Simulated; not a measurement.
Troubleshooting: Cu

System: Cu, an experimental structure (space group Fm-3m); the cell holds 1 atom. Source: COD entry 5000216; the sample's temperature and pressure aren't taken into account, and it need not be the stable phase.

Computed with DFT, PBE, PAW, plane waves, scalar-relativistic.

```yaml
crystal:
  lattice:
    - [0.0, 1.8075, 1.8075]
    - [1.8075, 0.0, 1.8075]
    - [1.8075, 1.8075, 0.0]
  atoms:
    - { symbol: Cu, position: [0.0, 0.0, 0.0] }
hamiltonian:
  xc: pbe
  pseudopotentials: { kind: paw }
basis:
  ecutwfc: 420
kpoints:
  mp_grid: { grid: [15, 15, 15] }
scf:
  occupations: { method: fermi_dirac, width: 0.1 }
  lower_state_search: "off"
  algorithm: density_mixing
  max_iter: 80
  mixing: { algorithm: anderson, ndim: 1, beta: 0.9, preconditioner: none }
output:
  forces: true
  stress: true
```

The starting density is a sum of atomic densities corrected by a trained network, so it is already close to self-consistency.

Launched as:
```sh
dft run input.yaml --threads 2 --pin off --max-ram 5120MiB --backend cpu --events-out ev --progress --plain --runs-dir out
```

It took 18 s on 2 threads of Intel(R) Xeon(R) Platinum 8375C CPU @ 2.90GHz (Ice Lake), with other jobs on the host, peak memory 0.3 GiB.

```
SCF iter   1: F=—  HF=-6625.177907 eV  |F-HF|=—  |Δ(HF+E_count)|=         —  Δρ=7.66e-4  dr2=1.62e-5  ethr=1.77e-3  ⟨swp⟩=5.2  Hψ=8363  notcnv=0
SCF iter   2: F=—  HF=-6625.178072 eV  |F-HF|=—  |Δ(HF+E_count)|=   1.64e-4  Δρ=1.23e-3  dr2=9.80e-5  ethr=8.51e-8  ⟨swp⟩=3.1  Hψ=4375  notcnv=0
SCF iter   3: F=—  HF=-6625.178348 eV  |F-HF|=—  |Δ(HF+E_count)|=   2.76e-4  Δρ=4.23e-3  dr2=1.15e-3  ethr=8.51e-8  ⟨swp⟩=3.0  Hψ=3230  notcnv=0
SCF iter   4: F=—  HF=-6625.181276 eV  |F-HF|=—  |Δ(HF+E_count)|=   2.93e-3  Δρ=1.38e-2  dr2=1.21e-2  ethr=8.51e-8  ⟨swp⟩=3.2  Hψ=4173  notcnv=0
SCF iter   5: F=—  HF=-6625.212420 eV  |F-HF|=—  |Δ(HF+E_count)|=   3.11e-2  Δρ=4.53e-2  dr2=1.32e-1  ethr=8.51e-8  ⟨swp⟩=4.0  Hψ=5399  notcnv=0
SCF iter   6: F=—  HF=-6625.541974 eV  |F-HF|=—  |Δ(HF+E_count)|=   3.30e-1  Δρ=1.42e-1  dr2=1.29e0  ethr=8.51e-8  ⟨swp⟩=5.0  Hψ=7042  notcnv=0  defer=15
SCF iter   7: F=—  HF=-6628.925267 eV  |F-HF|=—  |Δ(HF+E_count)|=    3.38e0  Δρ=4.88e-1  dr2=1.54e1  ethr=8.51e-8  ⟨swp⟩=5.7  Hψ=7889  notcnv=0  defer=15
[... 66 iterations left out ...]
SCF iter  74: F=—  HF=-7618.581170 eV  |F-HF|=—  |Δ(HF+E_count)|=    4.33e2  Δρ=4.20e0  dr2=1.08e3  ethr=8.51e-8  ⟨swp⟩=12.4  Hψ=18442  notcnv=0  defer=63
SCF iter  75: F=—  HF=-7185.481002 eV  |F-HF|=—  |Δ(HF+E_count)|=    4.33e2  Δρ=4.20e0  dr2=1.08e3  ethr=8.51e-8  ⟨swp⟩=14.9  Hψ=23882  notcnv=0  defer=12
SCF iter  76: F=—  HF=-7618.581315 eV  |F-HF|=—  |Δ(HF+E_count)|=    4.33e2  Δρ=4.20e0  dr2=1.08e3  ethr=8.51e-8  ⟨swp⟩=12.2  Hψ=18180  notcnv=1  defer=62
SCF iter  77: F=—  HF=-7185.481490 eV  |F-HF|=—  |Δ(HF+E_count)|=    4.33e2  Δρ=4.20e0  dr2=1.08e3  ethr=8.51e-8  ⟨swp⟩=14.9  Hψ=23961  notcnv=0  defer=8
SCF iter  78: F=—  HF=-7618.581461 eV  |F-HF|=—  |Δ(HF+E_count)|=    4.33e2  Δρ=4.20e0  dr2=1.08e3  ethr=8.51e-8  ⟨swp⟩=10.3  Hψ=30853  notcnv=0
SCF iter  79: F=—  HF=-7185.481293 eV  |F-HF|=—  |Δ(HF+E_count)|=    4.33e2  Δρ=4.20e0  dr2=1.08e3  ethr=8.51e-8  ⟨swp⟩=2.9  Hψ=26724  notcnv=0
SCF iter  80: F=—  HF=-7618.581755 eV  |F-HF|=—  |Δ(HF+E_count)|=    4.33e2  Δρ=4.20e0  dr2=1.08e3  ethr=8.51e-8  ⟨swp⟩=10.4  Hψ=31718  notcnv=0
did not converge after 80 iterations: dr2 = 1.08e3 (threshold 1.00e-7), under the density mixer `anderson` [...]
```

Q: Diagnose the failure and say what to change.

A: The run falls into a cycle of 2 steps and the residual stays around 1e+03 eV: the energy estimate swings by 430 eV, as each step overshoots and the next one undoes it. The setting at fault is “linear mixing, β 0.9, no preconditioner”: with the default settings (MSR1 mixing, preconditioner none) the same cell converges in 6 iterations, with no gap on the k-mesh. The step is too long for the response of this metal; Kerker's filter doesn't cure it, so long-wavelength sloshing isn't the whole cause. Changes that cure it: mixing history raised to 8 (6 iterations); β lowered to 0.225 (11 iterations); a switch to direct minimisation allowed after 20 iterations, with a limit of 80 (28 iterations). No help: Kerker preconditioner added (cycles, last residual 2e+02 eV).
